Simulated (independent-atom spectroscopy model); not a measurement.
# Characterising BaNi2Ge2 on paper

What would one expect for BaNi2Ge2? Wanted: its X-ray refractive index, its photoelectron survey, its attenuation of X-rays and its electron mean free paths.

The COD cell was measured well above room temperature, so it is larger than a cold one.

The numbers are computed with independent-atom spectroscopy model (version 2): independent atoms, textbook formulas over atomic cross sections; no chemical shifts or fine structure; level and line energies, yields and scattering factors come from tables.

## (1) Composition and density

- formula: BaNi2Ge2
- density: 6.483 g/cm³ (from a measured cell)
- molar mass: 399.97 g/mol
- atoms per volume: 48.8 per nm³

```csv
element,atoms (%),mass (%)
Ba,20.0,34.3
Ni,40.0,29.3
Ge,40.0,36.3
```

## (2) Optical constants in the X-ray range

Model: refractive index n = 1 - delta + i beta from Henke atomic scattering factors, independent atoms (rough under about 100 eV); 1/e length of the intensity, critical angle sqrt(2 delta) where beta is under 0.3 delta.

Given to the script:

```json
{
  "elements": ["Ba", "Ni", "Ge"],
  "counts": [1, 2, 2],
  "density": 6.483,
  "photon_energy": [56.4, 183.3, 277.0, 929.7, 2400.0, 8047.8, 9251.7, 14000.0, 17479.3]
}
```

Units: density in g/cm³, photon_energy in eV.

Values from the result record (blanks as "-"):

```text
{
  "status": "converged",
  "delta": [0.034528, 0.014765, 0.007945, 0.00080437, 0.0001992, 1.7338e-05, 1.3371e-05, 6.0391e-06, 3.8974e-06],
  "beta": [0.036814, 0.01071, 0.0045781, 0.00052625, 4.1067e-05, 1.2381e-06, 1.1954e-06, 4.2175e-07, 1.8415e-07],
  "attenuation_length [um]": [0.047519, 0.050259, 0.077802, 0.20166, 1.001, 9.9021, 8.9212, 16.71, 30.652],
  "critical_angle [deg]": ["-", "-", "-", "-", 1.1436, 0.3374, 0.2963, 0.19912, 0.15996],
  "electron_density [1/A^3]": 1.7182
}
```

As a table, with the wavelength and the ratio β/δ:

```csv
energy (eV),λ (nm),δ,β,β/δ,1/e length (μm)
56.400,21.98,0.0345,0.0368,1.1,0.0475
183.30,6.764,0.0148,0.0107,0.73,0.0503
277.00,4.476,0.00794,0.00458,0.58,0.0778
929.70,1.334,8.04e-04,5.26e-04,0.65,0.202
2400.0,0.5166,1.99e-04,4.11e-05,0.21,1.00
8047.8,0.1541,1.73e-05,1.24e-06,0.071,9.90
9251.7,0.1340,1.34e-05,1.20e-06,0.089,8.92
14000,0.08856,6.04e-06,4.22e-07,0.070,16.7
17479,0.07093,3.90e-06,1.84e-07,0.047,30.7
```

## (3) XPS survey

Model: photoelectron survey: area = atoms x Dirac-Hartree-Slater cross section x dipole angular factor (unpolarised) x TPP-2M path with the stated gap; tabulated elemental binding energies, no chemical shifts, flat transmission; full shells over 14 eV, above 150 eV kinetic energy and 1 percent.

Given to the script:

```json
{
  "elements": ["Ba", "Ni", "Ge"],
  "counts": [1, 2, 2],
  "density": 6.483,
  "photon_energy": 1486.7,
  "source_analyser_angle": 90,
  "valence_electrons": 30,
  "tpp_gap_parameter": 0.0
}
```

Units: density in g/cm³, photon_energy in eV, source_analyser_angle in degrees, tpp_gap_parameter in eV.

Values from the result record (blanks as "-"):

```text
{
  "status": "converged",
  "peak_element": ["Ba", "Ba", "Ge", "Ge", "Ba", "Ni", "Ni", "Ba", "Ba", "Ni", "Ge", "Ge", "Ba", "Ge", "Ba", "Ba", "Ba", "Ba", "Ni", "Ni", "Ni", "Ba", "Ba", "Ge", "Ge", "Ba"],
  "peak_orbital": ["5p3/2", "5p1/2", "3d5/2", "3d3/2", "5s", "3p3/2", "3p1/2", "4d5/2", "4d3/2", "3s", "3p3/2", "3p1/2", "4p3/2", "3s", "4p1/2", "4s", "3d5/2", "3d3/2", "2p3/2", "2p1/2", "2s", "3p3/2", "3p1/2", "2p3/2", "2p1/2", "3s"],
  "peak_binding [eV]": [14.8, 17.0, 29.2, 29.8, 30.3, 66.2, 68.0, 89.9, 92.6, 110.8, 120.8, 124.9, 178.6, 180.1, 192.0, 253.5, 780.5, 795.7, 852.7, 870.0, 1008.6, 1063.0, 1137.0, 1217.0, 1248.1, 1293.0],
  "peak_area [% of strongest]": [2.7806, 1.404, 10.135, 6.9816, 1.5163, 18.888, 9.7704, 21.476, 14.943, 12.341, 30.578, 15.807, 17.209, 16.406, 8.3475, 7.1755, 90.871, 61.602, 100.0, 50.558, 33.269, 31.353, 12.584, 92.634, 44.141, 7.1805]
}
```

With kinetic energies (work function left out):

```csv
peak,binding (eV),kinetic (eV),area (%)
Ba 5p3/2,14.8,1471.9,2.78
Ba 5p1/2,17.0,1469.7,1.40
Ge 3d5/2,29.2,1457.5,10.1
Ge 3d3/2,29.8,1456.9,6.98
Ba 5s,30.3,1456.4,1.52
Ni 3p3/2,66.2,1420.5,18.9
Ni 3p1/2,68.0,1418.7,9.77
Ba 4d5/2,89.9,1396.8,21.5
Ba 4d3/2,92.6,1394.1,14.9
Ni 3s,110.8,1375.9,12.3
Ge 3p3/2,120.8,1365.9,30.6
Ge 3p1/2,124.9,1361.8,15.8
Ba 4p3/2,178.6,1308.1,17.2
Ge 3s,180.1,1306.6,16.4
Ba 4p1/2,192.0,1294.7,8.35
Ba 4s,253.5,1233.2,7.18
Ba 3d5/2,780.5,706.2,90.9
Ba 3d3/2,795.7,691.0,61.6
Ni 2p3/2,852.7,634.0,100
Ni 2p1/2,870.0,616.7,50.6
Ni 2s,1008.6,478.1,33.3
Ba 3p3/2,1063.0,423.7,31.4
Ba 3p1/2,1137.0,349.7,12.6
Ge 2p3/2,1217.0,269.7,92.6
Ge 2p1/2,1248.1,238.6,44.1
Ba 3s,1293.0,193.7,7.18
```

Spectrum (XPS), without widths or background.

```
Ba 5p3/2 14.80      2.78 #
Ba 5p1/2 17.00      1.40 
Ge 3d5/2 29.20      10.1 ###
Ge 3d3/2 29.80      6.98 ##
   Ba 5s 30.30      1.52 
Ni 3p3/2 66.20      18.9 ######
Ni 3p1/2 68.00      9.77 ###
Ba 4d5/2 89.90      21.5 #######
Ba 4d3/2 92.60      14.9 #####
   Ni 3s 110.8      12.3 ####
Ge 3p3/2 120.8      30.6 ##########
Ge 3p1/2 124.9      15.8 #####
Ba 4p3/2 178.6      17.2 ######
   Ge 3s 180.1      16.4 #####
Ba 4p1/2 192.0      8.35 ###
   Ba 4s 253.5      7.18 ##
Ba 3d5/2 780.5      90.9 #############################
Ba 3d3/2 795.7      61.6 ####################
Ni 2p3/2 852.7       100 ################################
Ni 2p1/2 870.0      50.6 ################
    Ni 2s 1009      33.3 ###########
 Ba 3p3/2 1063      31.4 ##########
 Ba 3p1/2 1137      12.6 ####
 Ge 2p3/2 1217      92.6 ##############################
 Ge 2p1/2 1248      44.1 ##############
    Ba 3s 1293      7.18 ##
```
(% of the strongest)

## (4) Attenuation of hard X-rays

Model: mass attenuation by the mixture rule over the Elam, Ravel and Sieber tables (photoabsorption, coherent and incoherent scattering); narrow-beam half-value layer.

Given to the script:

```json
{
  "elements": ["Ba", "Ni", "Ge"],
  "counts": [1, 2, 2],
  "density": 6.483,
  "photon_energy": [1.68, 4.13, 5, 17.48, 20, 30, 30.9, 100, 300, 356]
}
```

Units: density in g/cm³, photon_energy in keV.

Values from the result record (blanks as "-"):

```text
{
  "status": "converged",
  "mass_attenuation [cm^2/g]": [3630.6, 372.65, 225.3, 50.235, 34.871, 11.468, 10.569, 1.0858, 0.13988, 0.11747],
  "half_value_layer [mm]": [0.00029449, 0.0028692, 0.0047455, 0.021283, 0.030661, 0.093233, 0.10116, 0.9847, 7.6435, 9.1017],
  "photo_share [%]": [99.839, 98.875, 98.344, 97.714, 97.161, 94.606, 94.348, 82.515, 27.751, 20.715],
  "coherent_share [%]": [0.16093, 1.1155, 1.6379, 2.0972, 2.552, 4.4063, 4.5737, 6.4838, 6.6146, 5.6672],
  "incoherent_share [%]": [0.00038032, 0.00947, 0.018552, 0.18915, 0.28745, 0.9875, 1.0787, 11.001, 65.634, 73.618]
}
```

With the share that passes 1 mm:

| energy (keV) | μ/ρ (cm²/g) | μ (1/cm) | half-value layer (mm) | through 1 mm |
| --- | --- | --- | --- | --- |
| 1.680 | 3630 | 23500 | 2.94e-04 | < 1e-13 |
| 4.130 | 373 | 2420 | 0.00287 | < 1e-13 |
| 5.000 | 225 | 1460 | 0.00475 | < 1e-13 |
| 17.48 | 50.2 | 326 | 0.0213 | < 1e-13 |
| 20.00 | 34.9 | 226 | 0.0307 | 1.5e-10 |
| 30.00 | 11.5 | 74.3 | 0.0932 | 5.9e-04 |
| 30.90 | 10.6 | 68.5 | 0.101 | 0.0011 |
| 100.0 | 1.09 | 7.04 | 0.985 | 0.49 |
| 300.0 | 0.140 | 0.907 | 7.64 | 0.91 |
| 356.0 | 0.117 | 0.762 | 9.10 | 0.93 |

## (5) Inelastic and elastic paths

Model: electron mean free paths: inelastic by TPP-2M with the stated gap parameter, elastic and transport from Dirac partial-wave cross sections of free atoms, attenuation length as the inelastic path times 1 - 0.738 albedo.

Given to the script:

```json
{
  "elements": ["Ba", "Ni", "Ge"],
  "counts": [1, 2, 2],
  "density": 6.483,
  "electron_energy": [100.0, 200.0, 300.0, 500.0, 2000.0, 4630.0, 5000.0, 5820.0],
  "valence_electrons": 30,
  "tpp_gap_parameter": 0.0
}
```

Units: density in g/cm³, electron_energy in eV, tpp_gap_parameter in eV.

Values from the result record (blanks as "-"):

```text
{
  "status": "converged",
  "inelastic [nm]": [0.49704, 0.65942, 0.83216, 1.1637, 3.2946, 6.5123, 6.9404, 7.8746],
  "elastic [nm]": [0.34877, 0.43389, 0.51296, 0.65525, 1.3949, 2.3219, 2.4356, 2.6952],
  "transport [nm]": [1.0729, 1.2139, 1.5356, 2.385, 12.719, 42.506, 47.585, 60.124],
  "albedo": [0.31659, 0.35201, 0.35145, 0.32791, 0.20574, 0.13285, 0.12729, 0.11581],
  "attenuation_length [nm]": [0.38091, 0.48811, 0.61633, 0.88206, 2.7944, 5.8738, 6.2884, 7.2016],
  "plasmon_energy [eV]": 20.084
}
```

```
energy (eV)  inelastic (nm)  elastic (nm)  transport (nm)  3 × attenuation length (nm)
      100.0           0.497         0.349            1.07                         1.14
      200.0           0.659         0.434            1.21                         1.46
      300.0           0.832         0.513            1.54                         1.85
      500.0            1.16         0.655            2.39                         2.65
       2000            3.29          1.39            12.7                         8.38
       4630            6.51          2.32            42.5                         17.6
       5000            6.94          2.44            47.6                         18.9
       5820            7.87          2.70            60.1                         21.6
```

## (6) Summary of results

```
                               quantity                 value
                       δ, β at 17479 eV    3.90e-06, 1.84e-07
                 1/e length at 17479 eV               30.7 μm
                   critical angle there                0.160°
           strongest photoelectron peak    Ni 2p3/2, 852.7 eV
half-value layer at 1.680 and 356.0 keV  2.94e-04 and 9.10 mm
             inelastic path at 500.0 eV               1.16 nm
               attenuation length there              0.882 nm
           free-electron plasmon energy               20.1 eV
```

The 1/e length at 17479 eV is 650 times that at 56.40 eV. In the survey the strongest is Ni 2p3/2 at 852.7 eV; Ba gives 39 % of the summed signal with 20 % of the atoms. Ge 2p3/2 follows closely at 93 %. Ba 4p3/2 and Ge 3s lie only 1.5 eV apart and may overlap. Absorption leads at 100.0 keV and Compton scattering from 300.0 keV on. Three attenuation lengths at 500.0 eV make 2.6 nm, the depth that gives 95 % of the signal at normal exit. Above that the inelastic path grows about as energy to the power 0.78. Bonding is absent from the model, so shifts and fine structure near edges are missing.
